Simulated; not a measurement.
O-17 nuclear quadrupole resonance in SnSO₄

Cell: a computed structure from the Materials Project (it need not be an observed phase), atoms as given.

```cif
data_SnSO4
_symmetry_space_group_name_H-M 'Pnma'
_symmetry_Int_Tables_number 62
_cell_length_a 8.8757
_cell_length_b 5.3579
_cell_length_c 7.1782
_cell_angle_alpha 90.000
_cell_angle_beta 90.000
_cell_angle_gamma 90.000
loop_
_atom_site_label
_atom_site_type_symbol
_atom_site_symmetry_multiplicity
_atom_site_Wyckoff_symbol
_atom_site_fract_x
_atom_site_fract_y
_atom_site_fract_z
Sn Sn 4 c 0.2859 0.7500 0.7202
S S 4 c 0.9197 0.7500 0.3242
O9 O 4 c 0.0709 0.7500 0.4004
O13 O 4 c 0.7997 0.7500 0.4696
O17 O 8 d 0.8957 0.9756 0.2065
```

One atom of each set is listed.

Method: Kohn–Sham DFT, r2SCAN, plane waves and PAW, scalar-relativistic, 500 eV cutoff, Γ-centred 3×4×3 k-points, Fermi–Dirac smearing 0.02 eV.

O-17: I = 5/2, Q = -25.58 mb (year-2017 value). Static lattice, zero field.

Q: Predict the zero-field O-17 lines of each site.

A: For I = 5/2 and η = 0 the lines are 3|C_Q|/20 and twice that; η pulls their ratio below 2.

| site | atoms | V_zz (10²¹ V/m²) | C_Q (MHz) | η | line frequencies (MHz) |
| --- | --- | --- | --- | --- | --- |
| O9 | 4 | 12.77 | -7.90 | 0.09 | 1.19, 2.37 |
| O13 | 4 | 14.11 | -8.73 | 0.19 | 1.36, 2.60 |
| O17 | 8 | 13.50 | -8.35 | 0.28 | 1.36, 2.47 |

At O13 and O17 V_zz points along the shorter of its two bonds, to S (within 8°) in each case. At O9 V_zz points along its bond to S (within 1°).

The largest force is 0.3 eV/Å, so the atoms aren't at the calculated equilibrium and relaxing them would move these values. Without spin–orbit coupling (the program notes it for Sn) the gradients can shift by some per cent, and by up to a factor of two, as the program warns.

Timing: a run of the calculation behind this (24 atoms in its input) took 2.1 min of wall time on one thread of Arm Neoverse V1. Launch command: `dft run input.yaml --threads 1 --pin off --max-ram 2560MiB --backend cpu --events-out ev --progress --plain --runs-dir out`. The host was shared with other jobs. The program was a development build.
